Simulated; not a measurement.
## Polymorphs of Pd4S

The calculation used DFT PBE, scalar-relativistic, plane waves, PAW. All cells share a 420 eV cutoff and Γ-centred k meshes spaced at most about 0.3 Å⁻¹ (about 0.25 or finer for metals, 2π included). No spin polarisation.

Energies over the elements count from the elements' standard structures at the same level, with no fitted energy shifts.

Temperature and zero-point effects are left out. Only the structures computed here compete, so a lower one can exist. The k mesh leaves some 4 meV/atom of noise in the energy of each metallic cell. The reference form of S is held partly by dispersion forces, which this level lacks.

Invented guesses and database cells were relaxed alike, and ends that match in structure were merged. ΔE counts from the first row. Coordination counts Pd atoms around S (those within 1.25 times the shortest such distance or 1.15 times the sum of covalent radii; a plus sign parts nearer from farther groups; the shortest distance is added where it is long for a bond). The ends were matched against large subsets of the Crystallography Open Database and the Materials Project, so a missing match doesn't prove that a structure is unreported.

```tsv
#	reached from	type and space group	atoms	Å³/atom	coordination	ΔE (meV/atom)	gap on mesh (eV)	in databases
1	a Materials Project cell	P-42_1c (No. 114)	10	15.2	S 8	0	0.00	Materials Project
2	random cell	P6mm (No. 183)	5	20.6	S 2+6	494	0.00	no match
3	random cell	P6/mmm (No. 191)	5	23.8	S 2+6	828	0.00	no match
4	random cell	F-43m (No. 216)	5	19.9	S 12 from 3.1 Å	829	0.00	no match
```

The lowest: Space group P-42_1c (No. 114), tetragonal, a = 5.183 Å, c = 5.658 Å. Pd has 1 S at 2.36 Å, 1 S at 2.51 Å and 9 Pd at 2.80–2.99 Å; around S lie 4 Pd at 2.36 Å and 4 Pd at 2.51 Å. Its energy over the elements is −0.18 eV/atom. A negative formation energy is needed for stability but isn't enough: competing phases decide. Materials Project cells can be hypothetical, and an observed structure of this formula, if there is one, may be missing.

```xyz
10
Lattice="5.1830 0.0000 0.0000 0.0000 5.1830 0.0000 0.0000 0.0000 5.6580" Properties=species:S:1:pos:R:3 pbc="T T T"
Pd    3.9787    1.8201    4.7680
Pd    4.4116    1.3871    1.9390
Pd    0.7715    3.7959    1.9390
Pd    3.3630    3.9787    0.8900
Pd    1.3871    0.7715    3.7190
Pd    3.7959    4.4116    3.7190
Pd    1.2044    3.3630    4.7680
Pd    1.8201    1.2044    0.8900
S     2.5915    2.5915    2.8290
S     0.0000    0.0000    0.0000
```

The second: Space group P6mm (No. 183), hexagonal, a = 5.152 Å, c = 4.487 Å. Around Pd on a site of symmetry 6mm lie 2 S at 2.21–2.28 Å and 6 Pd at 2.97 Å; around Pd on a site of symmetry 2mm lie 4 Pd at 2.58 Å, 2 S at 2.68 Å and 2 Pd at 2.97 Å; S has 2 Pd at 2.21–2.28 Å and 6 Pd at 2.68 Å. Counting Pd atoms around S, the first has S 8 and the second has S 2+6. Cells relaxed within their symmetry can be saddle points.

```cif
data_structure
_symmetry_space_group_name_H-M 'P6mm'
_symmetry_Int_Tables_number 183
_cell_length_a 5.1524
_cell_length_b 5.1524
_cell_length_c 4.4875
_cell_angle_alpha 90.000
_cell_angle_beta 90.000
_cell_angle_gamma 120.000
_cell_volume 103.17
loop_
_atom_site_label
_atom_site_type_symbol
_atom_site_symmetry_multiplicity
_atom_site_Wyckoff_symbol
_atom_site_fract_x
_atom_site_fract_y
_atom_site_fract_z
_atom_site_occupancy
Pd1 Pd 1 a 0.00000 0.00000 0.76314 1
Pd2 Pd 3 c 0.50000 0.00000 0.09059 1
S1 S 1 a 0.00000 0.00000 0.25600 1
```

Some structure types and database cells were kept out of the candidates from the start, so a known form may be missing.
